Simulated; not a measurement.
Here is a calculation.

File input.yaml:

```yaml
crystal:
  lattice:
    - [4.091581, 0.0, 0.0]
    - [0.0, 4.091581, 0.0]
    - [0.0, 0.0, 5.794427]
  atoms:
    - { symbol: Pb, position: [0.5, 0.5, 0.5] }
    - { symbol: Cd, position: [0.0, 0.0, 0.0] }
    - { symbol: S, position: [0.5, 0.5, 0.0] }
    - { symbol: S, position: [0.0, 0.0, 0.5] }
kpoints:
  mp_grid: { grid: [7, 7, 5] }
scf:
  occupations: { method: fermi_dirac, width: 0.05 }
hamiltonian:
  xc: pbesol
  pseudopotentials: { kind: all_electron, lapw: { basis_error: 0.002 } }
output:
  forces: true
  stress: true
relax:
  f_tol: 0.02
  max_steps: 60
  cell: {}
```

Potentials or basis: all-electron LAPW, scalar-relativistic.

The run is started by

```sh
$ dft run input.yaml --threads 2 --pin off --max-ram 8192MiB --backend cpu --events-out ev --progress --plain --runs-dir out
```

(1) Predict the relaxed volume.

(2) Estimate the space group after relaxing (to 0.05 Å).

Results:

(1) 22.74 Å³/atom.

(2) P4/mmm (No. 123).

Timing: the PBEsol cell relaxation behind this (4 atoms in its input) needed 45 s of wall time on 2 threads of Arm Neoverse V1, with a peak memory of 0.45 GiB. The host was shared, so the time is rough. The program was a development build.
